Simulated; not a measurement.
**Density of states of TlF**

```xyz
2
Lattice="-1.8855 1.8855 3.0575 1.8855 -1.8855 3.0575 1.8855 1.8855 -3.0575" Properties=species:S:1:pos:R:3 pbc="T T T"
Tl    0.0000    0.0000    0.0000
F     0.0000    0.0000    3.0575
```

The cell is COD entry 1542071, as deposited and not checked against the literature; nothing was relaxed.

No spin–orbit coupling, which matters for the heavy atoms here.

Theory: DFT, LDA, all-electron LAPW, scalar-relativistic.

Numerical set-up: a Γ-centred 10×10×10 k mesh, Fermi–Dirac smearing of 0.02 eV, basis error target 0.25 meV/atom, no spin polarisation.

States per eV and cell, averaged over 0.6 eV, from -9.5 to 6.5 eV, with energies (bin centres) from the valence-band top; empty bins are left out. The partial columns, the largest 5 alone, are projections on Löwdin-orthogonalised atomic shells (those that the program's projection atoms carry: the occupied ones and, for some elements, an empty d or f shell; other empty shells have no column), summed over atoms of an element. Weights on diffuse s and p shells depend on that basis and aren't pure angular character.

```json
{"E (eV)": "-9.3", "total": "16.67", "Tl 5d": "16.50", "F 2p": "0.11", "Tl 6p": "0.03", "Tl 6s": "0.01", "F 2s": "0.01"}
{"E (eV)": "-5.1", "total": "2.05", "Tl 5d": "0.03", "F 2p": "0.69", "Tl 6p": "0.21", "Tl 6s": "1.08", "F 2s": "0.04"}
{"E (eV)": "-4.5", "total": "1.06", "Tl 5d": "0.01", "F 2p": "0.47", "Tl 6p": "0.11", "Tl 6s": "0.46", "F 2s": "0.01"}
{"E (eV)": "-3.9", "total": "0.26", "Tl 5d": "0.00", "F 2p": "0.15", "Tl 6p": "0.04", "Tl 6s": "0.06", "F 2s": "0.00"}
{"E (eV)": "-3.3", "total": "1.89", "Tl 5d": "0.02", "F 2p": "1.57", "Tl 6p": "0.25", "Tl 6s": "0.03", "F 2s": "0.00"}
{"E (eV)": "-2.7", "total": "4.76", "Tl 5d": "0.06", "F 2p": "4.42", "Tl 6p": "0.21", "Tl 6s": "0.04", "F 2s": "0.00"}
{"E (eV)": "-2.1", "total": "0.37", "Tl 5d": "0.00", "F 2p": "0.25", "Tl 6p": "0.02", "Tl 6s": "0.10", "F 2s": "0.00"}
{"E (eV)": "-1.5", "total": "0.84", "Tl 5d": "0.00", "F 2p": "0.46", "Tl 6p": "0.05", "Tl 6s": "0.31", "F 2s": "0.01"}
{"E (eV)": "-0.9", "total": "1.48", "Tl 5d": "0.01", "F 2p": "0.80", "Tl 6p": "0.06", "Tl 6s": "0.59", "F 2s": "0.01"}
{"E (eV)": "-0.3", "total": "0.63", "Tl 5d": "0.00", "F 2p": "0.34", "Tl 6p": "0.02", "Tl 6s": "0.26", "F 2s": "0.00"}
{"E (eV)": "2.1", "total": "0.10", "Tl 5d": "0.00", "F 2p": "0.00", "Tl 6p": "0.08", "Tl 6s": "0.00", "F 2s": "0.01"}
{"E (eV)": "2.7", "total": "0.37", "Tl 5d": "0.00", "F 2p": "0.02", "Tl 6p": "0.30", "Tl 6s": "0.02", "F 2s": "0.02"}
{"E (eV)": "3.3", "total": "1.14", "Tl 5d": "0.00", "F 2p": "0.12", "Tl 6p": "0.88", "Tl 6s": "0.07", "F 2s": "0.04"}
{"E (eV)": "3.9", "total": "0.84", "Tl 5d": "0.00", "F 2p": "0.08", "Tl 6p": "0.64", "Tl 6s": "0.08", "F 2s": "0.03"}
{"E (eV)": "4.5", "total": "0.69", "Tl 5d": "0.00", "F 2p": "0.08", "Tl 6p": "0.53", "Tl 6s": "0.06", "F 2s": "0.01"}
{"E (eV)": "5.1", "total": "0.87", "Tl 5d": "0.00", "F 2p": "0.08", "Tl 6p": "0.70", "Tl 6s": "0.04", "F 2s": "0.01"}
{"E (eV)": "5.7", "total": "0.94", "Tl 5d": "0.00", "F 2p": "0.07", "Tl 6p": "0.81", "Tl 6s": "0.03", "F 2s": "0.01"}
{"E (eV)": "6.3", "total": "1.31", "Tl 5d": "0.00", "F 2p": "0.07", "Tl 6p": "1.16", "Tl 6s": "0.02", "F 2s": "0.01"}
```

Question: Which of the resolved shells contributes most in the top eV of the valence band?

Answer: F 2p, with 54 % of all states there; Tl 6s follows with 41 %.

Question: Where is the centre of the filled Tl 5d states between -13 eV and the top of the filled states?

Answer: -9.33 eV from the valence-band top.

The run behind this (2 atoms in its input) needed 46 s of wall time on one thread of Arm Neoverse V2, with a peak memory of 0.56 GiB. Command: `dft run input.yaml --threads 1 --pin off --max-ram 3072MiB --backend cpu --events-out ev --progress --plain --runs-dir out`. The host was shared, so the time is rough. The program was a development build.
